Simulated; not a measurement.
## Equation of state of Sr2InPd2

A database entry relaxed whole under r2SCAN (C2/c):

```xyz
10
Lattice="5.2370 -3.0283 -0.0045 5.2370 3.0283 -0.0045 -1.9688 0.0000 8.1198" Properties=species:S:1:pos:R:3 pbc="T T T"
Sr    2.9892    0.8509    2.8586
Sr    6.5005    0.8509    1.1924
Sr    5.5161   -0.8509    5.2523
Sr    2.0048   -0.8509    6.9185
In    4.7448   -2.2230    2.0255
In    3.7604    2.2230    6.0854
Pd    6.6338   -2.2040    0.0187
Pd    2.8559   -2.2040    4.0322
Pd    1.8715    2.2040    8.0921
Pd    5.6494    2.2040    4.0786
```

The cell was scaled uniformly, its shape held, and the atoms relaxed at each volume with plane-wave PAW DFT (r2SCAN, 500 eV, 6×6×4 Γ-centred mesh, fermi-dirac occupations of width 0.100 eV; no spin, no spin-orbit coupling). One row is withheld.

```csv
volume (Å³/atom),energy over the lowest (meV/atom),pressure (GPa)
24.204,17.1,3.86
24.719,7.1,2.42
25.234,?,?
25.749,0.0,-0.02
26.264,1.9,-1.05
26.779,7.0,-1.98
27.294,14.9,-2.80
```

Question: Fit the pressures of the other rows to the third-order Birch-Murnaghan form.

Answer: With f = [(V₀/V)^(2/3) − 1]/2 and P = 3B₀f(1 + 2f)^(5/2)[1 + 3(B₀′ − 4)f/2], least squares gives V₀ = 25.74 Å³ an atom, B₀ = 54.6 GPa and B₀′ = 4.5; the rows miss the fit by less than 0.01 GPa. The slope of the energies differs from these pressures by 0.06 GPa, since they are taken to zero smearing while pressures follow the free energy.

Question: What does the withheld row hold?

Answer: The fit gives 1.13 GPa at 25.234 Å³; the run gave 1.13 GPa and 1.6 meV an atom.

Caveats: the shape of the cell was held, so B₀ is an upper bound where the axes differ in stiffness; 0 K, fixed nuclei; the symmetry was kept, and this need not be the phase that is stable at 0 K; one mesh for all volumes; every run is gapless at this level; pressure is positive in compression.

Cost: 8 timed runs behind this (inputs of 10 atoms) took 46 to 94 s of wall time each (median 82 s), on 4 threads of AMD EPYC 9R14 (Zen 4). Launch command: `dft run input.yaml --threads 4 --pin off --max-ram 10240MiB --backend cpu --events-out ev --progress --plain --runs-dir out`. The hosts were shared, so the times are rough. The program was a development build.
